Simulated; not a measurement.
## Li₃PO₄ — ¹⁷O NMR of the central transition

Cell: a Materials Project structure (computed, not necessarily an observed phase), atoms as given.

Space group Pmn2_1 (No. 31); a = 6.0575, b = 5.2020, c = 4.8134 Å.

| site | Wyckoff | site symmetry | x | y | z |
| --- | --- | --- | --- | --- | --- |
| Li1 | 2a | m.. | 0.0000 | 0.8421 | 0.5097 |
| Li3 | 4b | 1 | 0.2515 | 0.3277 | 0.5091 |
| P | 2a | m.. | 0.5000 | 0.8254 | 0.5010 |
| O9 | 4b | 1 | 0.7913 | 0.3132 | 0.1079 |
| O10 | 2a | m.. | 0.5000 | 0.1065 | 0.6031 |
| O11 | 2a | m.. | 0.5000 | 0.8198 | 0.1811 |

One atom of each set is listed.

Method: Kohn–Sham DFT, PBE, plane waves and PAW, scalar-relativistic, 420 eV cutoff, Γ-centred 4×4×4 k-points, Fermi–Dirac smearing 0.02 eV.

¹⁷O has I = 5/2 and Q = -25.58 mb (Pyykkö 2018); at 16.4 T its Larmor frequency is ν₀ = 94.7 MHz. Only the quadrupole interaction is simulated: positions count from each site's isotropic chemical shift, and J coupling is left out, as are shift anisotropy and dipolar coupling, which fast spinning averages.

Task: Give C_Q, η, the quadrupolar product P_Q = |C_Q|(1 + η²/3)^½, the second-order isotropic shift and the breadth of the pattern (fast magic-angle spinning) for each O site.

Result: 

```csv
site,first shell,C_Q (MHz),η,P_Q (MHz),δ_QIS (ppm),breadth (kHz)
O9,"1 P at 1.54 Å, 3 Li at 1.94–2.00 Å; also 1 Li at 2.90 Å",-5.17,0.02,5.17,-17.9,3.66
O10,"1 P at 1.54 Å, 3 Li at 1.95–1.98 Å; also 1 Li at 2.87 Å",-5.22,0.12,5.24,-18.4,3.86
O11,"1 P at 1.54 Å, 3 Li at 1.90–1.94 Å",-5.18,0.10,5.19,-18.0,3.77
```

δ_QIS = −(ν_Q²/30ν₀²)[I(I+1) − 3/4](1 + η²/3) × 10⁶ ppm with ν_Q = 3|C_Q|/[2I(2I−1)]; it falls as 1/B₀² in ppm, and the breadth as 1/B₀ in kHz.

At O9, O10 and O11 V_zz points along its shortest bond, to P (within 2°) in each case.

At this cell the PBE pressure is 6 GPa, so with PBE the cell would grow if it were relaxed. The entry's cell may itself be off. The largest force is 0.7 eV/Å, so the atoms aren't at the calculated equilibrium and relaxing them would move these values.

The run took 33 s of wall time (33 s of CPU time) and 0.44 GiB at its peak, on 1 thread of Arm Neoverse V1 (aarch64; 8 cores open to the job, memory cap 2.5 GiB, no GPU), a shared host with a load of 0.2 a core.
